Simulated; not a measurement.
## Relaxation of HgPd

The calculation used DFT PBE, scalar-relativistic, plane waves, PAW. Run with 420 eV cutoff, 14×14×12 k-mesh, Gaussian smearing of 0.10 eV, no spin polarisation.

What was changed: biaxial strain in the a-b plane, c and atoms relaxed: +4.5 %.

Spin–orbit coupling is left out, which can shift energies with elements as heavy as these.

Input:

```yaml
crystal:
  lattice:
    - [3.2085790253, 0.0, 0.0]
    - [0.0, 3.2085790253, 0.0]
    - [0.0, 0.0, 3.7138319453]
  atoms:
    - { symbol: Hg, position: [0.0, 0.0, 0.0] }
    - { symbol: Pd, position: [0.5, 0.5, 0.5] }
basis:
  ecutwfc: 420
kpoints:
  mp_grid: { grid: [14, 14, 12] }
hamiltonian:
  xc: pbe
scf:
  occupations: { method: gaussian, width: 0.1 }
output:
  forces: true
  stress: true
  eigenvalues: true
relax:
  adjacent_minimum: "off"
  f_tol: 0.008
  max_steps: 40
  cell: { stress_tol: 0.015, fix: [a, b, gamma] }
```

F is the free energy. Steps run on the plane waves of an earlier cell, but the last one, and at times one on the way, on a freshly chosen basis, so a repeated geometry can differ a little in energy. The held parts of the cell keep their stress, so P needn't end at zero.

Steps:

| step | F − F(1) (eV) | largest force component (eV/Å) | V (Å³/atom) | P (GPa) |
| --- | --- | --- | --- | --- |
| 1 | 0.0000 | 0.000 | 19.117 | -5.82 |
| 2 | -0.0347 | 0.000 | 18.185 | -1.10 |
| 3 | -0.0350 | 0.000 | 18.087 | -0.49 |
| 4 | -0.0350 | 0.000 | 18.100 | -0.57 |
| 5 | -0.0342 | 0.000 | 18.100 | -0.55 |
| 6 | -0.0342 | 0.000 | 18.103 | -0.57 |
| 7 | -0.0342 | 0.000 | 18.103 | -0.57 |

Relaxed structure:

```yaml
crystal:
  lattice:
    - [3.20858, 0.00000, 0.00000]
    - [0.00000, 3.20858, 0.00000]
    - [0.00000, 0.00000, 3.51677]
  atoms:
    - { symbol: Hg, position: [0.00000, 0.00000, 0.00000] }
    - { symbol: Pd, position: [0.50000, 0.50000, 0.50000] }
```

It takes space group P4/mmm (No. 123, tetragonal). The conventional cell has a = 3.209 Å, b = 3.209 Å, c = 3.517 Å, α = 90.00°, β = 90.00°, γ = 90.00°. Hg (site symmetry 4/mmm) has 8 Pd at 2.87 Å and 4 Hg at 3.21 Å as nearest neighbours. Pd (site symmetry 4/mmm) is surrounded by 8 Hg at 2.87 Å and 4 Pd at 3.21 Å.

The run converged. The run took of the order of 40 core-seconds.